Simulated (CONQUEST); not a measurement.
Crystal: LaSb.

```
La Sb
1.0
     4.58912    0.00000    0.00000
     0.00000    4.58912    0.00000
     0.00000    0.00000    6.49000
La Sb
2 2
Direct
  0.00000 0.00000 0.00000
  0.50000 0.50000 0.50000
  0.00000 0.00000 0.50000
  0.50000 0.50000 0.00000
```

```yaml
Program: CONQUEST 1.3
Task: single point
Functional: PBEsol
Potentials_or_basis: PseudoDojo NC PBEsol, DZP, grid cutoff 120 Ha
k_mesh: 6 × 6 × 4
Occupations: fermi-dirac, width 0.05 eV
Spin: no spin polarisation
```

On this cell: pressure -0.9 GPa; largest force zero by symmetry; band gap on the k mesh none (metal or under the smearing width).

The same run follows on a disturbed copy (atoms moved at random, drawn with an rms of 0.05 Å):

```xyz
4
Lattice="4.5891 0.0000 0.0000 0.0000 4.5891 0.0000 0.0000 0.0000 6.4900" Properties=species:S:1:pos:R:3 pbc="T T T"
La    0.0410    0.0037    6.4423
La    2.3356    2.2983    3.1973
Sb    2.2864    2.2851    6.4641
Sb    4.5810    4.5797    3.2191
```

Task: What changes?

Result: The energy (extrapolated to zero smearing) moves by +2.6 meV/atom; pressure -0.9 GPa; largest force 0.208 eV/Å; band gap on the k mesh none (metal or under the smearing width).

Forces on the atoms (eV/Å):
```
La  -0.185 -0.057  0.077
La  -0.185 -0.057  0.077
Sb   0.183  0.047 -0.077
Sb   0.183  0.047 -0.077
```

The forces don't sum to zero, so they hold noise of the program's grid.

Caveats: the box holds several primitive cells, so bands are folded and the points are those of the box's own zone; the basis of atomic orbitals isn't converged, which shifts pressures, moduli and gaps; the run breaks the cell's symmetry a little (some runs).

Run times: of two timed runs behind this (PBEsol single point), the shorter took 91 s of wall time and the longer 93 s, on one thread of Intel Xeon Platinum 8488C (Sapphire Rapids). Launch command: `OMP_NUM_THREADS=1 Conquest`. The hosts were shared with other jobs, which can slow a run.
